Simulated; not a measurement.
Crystal: Cd2SeS.

```
CELL_PARAMETERS angstrom
4.29765 0.00000 0.00000
-2.14883 3.72188 0.00000
0.00000 0.00000 7.00787
ATOMIC_POSITIONS crystal
Cd 0.33333 0.66667 0.00964
Cd 0.00000 0.00000 0.49023
Se 0.33333 0.66667 0.62575
S 0.00000 0.00000 0.12238
```

The cell comes from a database or a generator and needn't be the stable form of this composition.

Program: an electronic-structure code. Alike in all runs: task band structure; potentials or basis all-electron LAPW, scalar-relativistic; no spin polarisation; cell as given; k mesh 7 × 7 × 4; cutoff (eV) 246; smearing fermi-dirac 0.05 eV; basis error allowed 0.002 eV/atom.

Order these runs on this cell by their band gap on the k mesh, lowest first.
A. level r2SCAN
B. level PBEsol
C. level LDA

C (0.41 eV), B (0.56 eV), A (1.15 eV).

A k mesh can miss the band edges.

Not every run made on this cell is shown here.

Run times: 3 timed runs behind this (inputs of 4 atoms) needed 28 to 37 s of wall time each, on 2 threads of Intel Xeon Platinum 8488C (Sapphire Rapids). The hosts were shared, so the times are rough. The program was a development build.
